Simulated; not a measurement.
A run of the program:

input.yaml

```yaml
crystal:
  lattice:
    - [2.8140808407, 0.0, 0.0]
    - [-1.4070404204, 2.4370654964, 0.0]
    - [0.0, 0.0, 4.67899081]
  atoms:
    - { symbol: Ag, position: [0.0, 0.0, 0.5] }
    - { symbol: Pd, position: [0.6666666667, 0.3333333333, 0.0] }
hamiltonian:
  xc: pbe0
  pseudopotentials: { kind: paw }
kpoints:
  mp_grid: { grid: [6, 6, 3] }
scf:
  occupations: { method: fermi_dirac, width: 0.05 }
output:
  forces: true
  stress: true
  eigenvalues: true
```

Potentials or basis: built-in PAW.

Run with:

```bash
$ dft run input.yaml --threads 2 --pin off --max-ram 5632MiB --backend cpu --events-out ev --progress --plain --runs-dir out
```

Hardware: 2 threads of Arm Neoverse V2, on a shared host.

Problem. Estimate the wall time of this run.

Solution. Run time: 20 s on 2 threads of Arm Neoverse V2, on a shared host, peak memory 0.77 GiB. Counts: scf iterations 55, plane waves 627, k points 14, bands 23.
